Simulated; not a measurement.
**MgTe: stiffness from a series of strains**

```
CELL_PARAMETERS angstrom
4.54000 0.00000 0.00000
-2.27000 3.93176 0.00000
0.00000 0.00000 7.39500
ATOMIC_POSITIONS crystal
Mg 0.33333 0.66667 0.00000
Mg 0.66667 0.33333 0.50000
Te 0.33333 0.66667 0.37000
Te 0.66667 0.33333 0.87000
```

Atom numbers follow the list: Mg1, Mg2, Te3, Te4.

The cell is COD entry 1538744, as deposited and not checked against the literature; nothing was relaxed.

No spin–orbit coupling, which matters for the heavy atoms here.

The calculation used an electronic-structure code, DFT, PBEsol, all-electron LAPW, scalar-relativistic.

The runs use a Γ-centred 9×9×5 k mesh, Fermi–Dirac smearing of 0.03 eV, basis error target 0.5 meV/atom, no spin polarisation.

The strain is applied along the Cartesian axes of the cell as listed (the other components stay zero). Fractional coordinates are held (clamped ions).

σ is the change of stress from the unstrained cell, whose pressure is 0.44 GPa (positive in compression); in σ tension is positive, so slopes are stress–strain coefficients at that pressure.

Only quantities that a quadratic follows smoothly over the whole series are listed; rougher ones are left out.

```
    εzz  σzz (GPa)  σxx (GPa)
-0.0300      -3.24      -0.47
-0.0200      -2.06      -0.31
 0.0000       0.00       0.00
 0.0100       0.89       0.15
 0.0200       1.71       0.29
 0.0300       2.45       0.42
```

(1) Fit the series and read off the stiffness at zero strain.

(2) One run, at εzz = -0.0100, is withheld. Predict its row.

Results:

(1) Least-squares fits y = p0 + p1 x + p2 x² to the rows give σzz (GPa): p1 = 94.6, p2 = -430; σxx (GPa): p1 = 14.9, p2 = -30. So C33 = 95 GPa and C13 = 15 GPa, for these axes.

(2) The fits give -0.99, -0.15; the run gave -0.98, -0.15.

Timing: 7 timed runs behind this (inputs of 4 atoms) took 37 s to 2.2 min of wall time each (median 67 s), on one thread of Arm Neoverse V2 or Intel Xeon 6975P-C (Granite Rapids). Launch command: `dft run input.yaml --threads 1 --pin off --max-ram 6144MiB --backend cpu --events-out ev --progress --plain --runs-dir out`. The hosts were shared, and the program was a development build.
